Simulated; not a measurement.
Level of theory: DFT r2SCAN, scalar-relativistic, plane waves, PAW. Settings: cutoff 500 eV, Γ-centred meshes no coarser than 0.19 Å⁻¹ for metals and 0.3 Å⁻¹ for insulators (2π included), Gaussian smearing.

All energies are static (0 K, no zero-point motion). The comparison covers the computed candidates alone. No run is spin-polarised.

(1) Which is lower for KBr, the rock salt or the caesium chloride structure, and by how much?

Results:

(1) The rock salt structure, by 52 meV/atom. It takes 36.1 Å³/atom against 31.4.

Cost: 6 of the runs behind this (r2SCAN cell relaxation) took 4.7 s to 3.1 min of wall time each (median 11 s), on 1 to 8 threads of Arm Neoverse V2 or Intel Xeon at 2.7 GHz (where recorded). Some shared hosts; development build.
